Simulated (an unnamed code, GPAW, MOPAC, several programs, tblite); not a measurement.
# Lu2SeO2: cheap methods against density-functional theory

Aim: run Lu2SeO2 through methods of unlike cost and see what each gets, and at what price.

Method: no spin polarisation, static lattice; gaps from single points on the cell relaxed beforehand with r²SCAN, in MOPAC, tblite, the unnamed code (versions at each run).

## 1. The starting structure

The structure is trigonal, space group P-3m1 (No. 164). Conventional cell: a = 3.742 Å, b = 3.742 Å, c = 6.681 Å, α = 90.00°, β = 90.00°, γ = 120.00°. Lu (site symmetry 3m) has 4 O at 2.23 Å and 3 Se at 2.91 Å as nearest neighbours. Se (site symmetry -3m) is surrounded by 6 Lu at 2.91 Å. Around O (site symmetry 3m) lie 4 Lu at 2.23 Å.

Coordinates:

```xyz
5
Lattice="3.7416 0.0000 0.0000 -1.8708 3.2403 0.0000 0.0000 0.0000 6.6812" Properties=species:S:1:pos:R:3 pbc="T T T"
Lu    0.0000    2.1602    1.9475
Lu    1.8708    1.0801    4.7338
Se    0.0000    0.0000    0.0000
O     0.0000    2.1602    4.1803
O     1.8708    1.0801    2.5009
```

The structure type (database structure) is imposed and need not be the compound's stable one.

**Question.** The methods are PM7, GFN1-xTB (tblite), GFN2-xTB (tblite), coarse PBE, PBE, r2SCAN. What gap does r2SCAN give on this cell, and which other methods (full PBE left aside) come nearest to r2SCAN and farthest in gap?

| quantity | value |
| --- | --- |
| r2SCAN | gap 2.51 eV, 16.20 Å³/atom, B₀ 136 GPa |
| gap: nearest and farthest of the other methods | coarse PBE (-0.46 eV), GFN1-xTB (tblite) (-2.08 eV) |

**Reading.** For the gap, of the 3 methods compared (full PBE left aside), coarse PBE comes nearest to r2SCAN and GFN1-xTB (tblite) is farthest. A minimal basis or a coarse cutoff and mesh shifts results by its own error, so closeness to r2SCAN can be chance. Cluster runs see only the k-points that fold onto the zone centre, so their gaps can miss the band edges. PM7 ended in an unphysical state and is left out of the comparison. No volume is given for GFN1-xTB (tblite), GFN2-xTB (tblite), coarse PBE, which can hide a larger miss. CPU times: 2.4 s (coarse PBE); r2SCAN itself, 41 s. r2SCAN is a yardstick, not the truth: it usually gives gaps below the measured ones. Spin-orbit coupling is left out throughout.

Hardware for the timed runs behind this: 1 to 2 threads of Arm Neoverse V2. The hosts were shared, and the unnamed code was a development build.
